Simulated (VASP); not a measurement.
Write the native input for VASP 6.6.1 that does the following.

```
Task                   : single point
Functional             : PBE
Potentials or basis    : VASP PAW PBE potentials, release 64 (Cu, O)
Cutoff                 : 520 eV
k mesh                 : 8 × 8 × 5
Occupations            : gaussian, width 0.02 eV
Spin                   : no spin polarisation
Dipole correction      : no
Further INCAR settings : ALGO = Normal; EDIFF = 1e-06; NBANDS = 25
```

The structure of CuO lies in POSCAR:

```
CuO
1.0
    2.3420000000     -1.7115000000      0.0000000000
    2.3420000000      1.7115000000      0.0000000000
   -0.8500605740      0.0000000000      5.0580666287
Cu O
2 2
Direct
    0.0000000000      0.5000000000      0.0000000000
    0.5000000000      0.0000000000      0.5000000000
    0.5816000000      0.4184000000      0.2500000000
    0.4184000000      0.5816000000      0.7500000000
```

The input as run:

INCAR

```
SYSTEM = CuO
  PREC = Accurate
  ENCUT = 520
  EDIFF = 1E-6
  ISMEAR = 0
  SIGMA = 0.02
  LREAL = .False.
  LASPH = .True.
  NELM = 80
  ALGO = Normal
  ISIF = 2
  LWAVE = .False.
  LCHARG = .False.
  GGA = PE
  NBANDS = 25
```

KPOINTS

```
regular mesh
0
Gamma
  8 8 5
  0 0 0
```

Potentials or basis: VASP PAW PBE potentials, release 64 (Cu, O).

Command:

```sh
$ cat potpaw_PBE.64/Cu/POTCAR potpaw_PBE.64/O/POTCAR > POTCAR
$ mpirun -np 1 vasp_std > vasp.out
```

It gave:

```yaml
Pressure: 6.4 GPa
Largest_force: 0.221 eV/Å
Band_gap_on_the_k_mesh: none (metal or under the smearing width)
```

Caveat: the run has no spin polarisation; semilocal functionals often make such compounds metallic where correlation or magnetic order opens a gap, which also shifts bond lengths.

Run time: 33 s on 1 thread of Intel(R) Xeon(R) 6975P-C (Granite Rapids), on a shared host, peak memory 0.21 GiB.
